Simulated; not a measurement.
## A series in volume scale on ZnAg

Results calculated with an electronic-structure code, not measured. Periodic Kohn-Sham DFT of a crystal at fixed atoms, scaled to volume_scale times the given cell; pressure positive in compression, energy less spherical unpolarised free atoms, largest_vzz the field gradient of largest size among the nuclei.

The cell before it is scaled or strained (space group Pm-3m, No. 221):
```
cell vectors (Å)
   3.1560     0.0000     0.0000
   0.0000     3.1560     0.0000
   0.0000     0.0000     3.1560
atoms (fractions of the cell vectors)
Zn  0.50000  0.50000  0.50000
Ag  0.00000  0.00000  0.00000
```

Settings of every row: method frozen-core PAW; functional PBE; relativity scalar; k mesh 10x10x10; filling fermi-dirac; smearing width 0.03 eV; wave cutoff 420 eV; paw set soft_2.

Atom start moment: 0 on all atoms.

| row | volume scale | V (Å³/atom) | pressure (GPa) |
| --- | --- | --- | --- |
| 1 | 0.9405 | 14.782 | ? |
| 2 | 0.97 | 15.246 | 6.061 |
| 3 | 1 | 15.717 | 2.546 |
| 4 | 1.03 | 16.189 | -0.357 |
| 5 | 1.06 | 16.66 | -2.744 |

Question: what pressure should row 1 give?

Worked fit of pressure. Take u = (V_r/V)^(2/3) − 1 with V_r = 15.953 Å³ an atom, which is twice the finite (Eulerian) strain; such expansions in the strain, on which the Birch-Murnaghan equation of state is built, carry the rest volume and the bulk modulus. The shown rows have u = 0.03068, 0.00999, -0.00974, -0.0285. Least squares give pressure = 1.0232 + 147.543 × u + 541.28 × u² GPa; a straight line predicts inner rows, each left out in turn, worse (root mean square 0.3 against 0.012 GPa). The rows lie off it by 0.002, -0.005, 0.006, -0.002 (root mean square 0.0042 GPa). The pressure vanishes at u = -0.0071, or V = 16.12 Å³ an atom, and there the bulk modulus at fixed shape and fractions is B = −V dP/dV = (2/3)(1 + u) dP/du = 92.6 GPa. The withheld row has u = 0.05214, so the fit gives 1.0232 + 147.543 × (0.05214) + 541.28 × (0.05214)² = 10.188 GPa.

The calculation gave 10.225 GPa. The fit lies 0.037 GPa (0.29 % of the column's range) below it; its largest miss of a shown row is 0.006 GPa. This row lies beyond the range of the fit.

Time and hardware: 5 timed runs behind this (inputs of 2 atoms) needed 2.3 to 13 s of wall time each (median 2.5 s), on one thread (processor not recorded). The program was a development build.
